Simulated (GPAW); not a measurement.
Write an ASE script for GPAW 26.7.0 that does the following.

| Property | Result |
| --- | --- |
| Task | single point |
| Functional | PBE |
| Potentials or basis | GPAW PAW data sets (gpaw-data 1.2.1) |
| Cutoff | 600 eV |
| Basis | pw |
| k mesh | 8 × 8 × 5 |
| Occupations | gaussian, width 0.021 eV |
| Spin | no spin polarisation |
| Maxiter | 150 |

The structure of SnS2 (Berndtite-2T) lies in POSCAR:

```
SnS2
1.0
    3.6390000000      0.0000000000      0.0000000000
   -1.8195000000      3.1514664444      0.0000000000
    0.0000000000      0.0000000000      5.8680000000
Sn S
1 2
Direct
    0.0000000000      0.0000000000      0.0000000000
    0.6666666667      0.3333333333      0.7500000000
    0.3333333333      0.6666666667      0.2500000000
```

These files were run (other wordings do the same):

run.py

```python
from ase.dft.bandgap import bandgap
from ase.io import read, write
from ase.units import Bohr, GPa
from gpaw import GPAW, PW
from gpaw.elf import elf_from_dft_calculation

atoms = read('POSCAR')

calc = GPAW(mode=PW(600),
            xc='PBE',
            kpts={'size': (8, 8, 5), 'gamma': True},
            occupations={'name': 'methfessel-paxton', 'order': 0, 'width': 0.020999999999999998},
            nbands=24,
            convergence={'density': 1e-05, 'energy': 1e-05},
            maxiter=150,
            txt='gpaw.txt')
atoms.calc = calc
energy = atoms.get_potential_energy()
forces = atoms.get_forces()
stress = atoms.get_stress()
calc.write('gs.gpw')
write('result.traj', atoms)
print(f'Energy: {energy:.6f} eV')
print('Forces (eV/A):')
print(forces.round(4))
print('Stress (GPa):', (stress / GPa).round(3))
print('Fermi level:', round(calc.get_fermi_level(), 4), 'eV')
print(f'Gap: {bandgap(calc)[0]:.4f} eV, direct: {bandgap(calc, direct=True)[0]:.4f} eV')

# fields on the real-space grid
write('density.cube', atoms, data=calc.get_pseudo_density() * Bohr**3)
write('potential.cube', atoms, data=calc.get_electrostatic_potential())
write('elf.cube', atoms, data=elf_from_dft_calculation(calc).data)
```

Potentials or basis: GPAW PAW data sets (gpaw-data 1.2.1), pw.

Run with:

```bash
$ OMP_NUM_THREADS=1 python run.py
```

It gave:

```
Pressure               : 4.0 GPa
Largest force          : 0.216 eV/Å
Band gap on the k mesh : 1.47 eV, indirect (least direct gap 1.96 eV)
```

Caveat: spin-orbit coupling is left out, which moves the levels of the heavy elements; an odd mesh through Γ misses points on the zone boundary, where band edges often lie; this functional lacks dispersion, which binds the layers, so the pressure and a relaxed spacing across them are unreliable.

Wall time 40 s on 1 thread of AMD EPYC 7R43 64-Core Processor (Zen 3) (shared host), peak memory 0.2 GiB.
